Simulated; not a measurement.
Space group P2_1/c (No. 14). a = 3.386 Å, b = 4.551 Å, c = 5.353 Å, α = 90.00°, β = 120.27°, γ = 90.00°
| atom | site | symmetry | x | y | z |
| --- | --- | --- | --- | --- | --- |
| Cu | 2a | -1 | 0.0000 | 0.0000 | 0.0000 |
| F | 4e | 1 | 0.2547 | 0.3062 | 0.2882 |

Equation of state of this CuF2 structure (not necessarily the ground state), with shape and atoms relaxed at each volume where symmetry leaves them free. Level of theory: DFT PBE+U+D3(BJ), scalar-relativistic, plane waves, PAW.

Plane waves to 420 eV, a k mesh through Γ of 10×6×6 on the computed 6-atom cell and Gaussian smearing (0.02 eV); U_eff Cu 4.00 eV on the d shells (Löwdin-orthogonalised atomic orbitals); collinear spin.

```csv
V (Å³/atom),E − E(largest V) (meV/atom),P (GPa),gap on mesh (eV)
10.448,28.65,12.14,1.64
10.804,6.12,8.29,1.66
11.160,-8.50,4.96,1.69
11.517,-16.56,2.37,1.67
11.873,-19.13,0.01,1.62
12.229,-16.96,-1.88,1.58
12.585,-11.20,-3.23,1.54
13.060,0.00,-4.28,1.49
```

Fit a third-order Birch–Murnaghan equation to E(V).

V0 = 11.88 Å³/atom, B0 = 65 GPa, B0' = 6.1.

The state reached may not be the lowest one.

Cost: 8 runs of about 53 core-minutes in all, on Arm Neoverse V1 (shared hosts).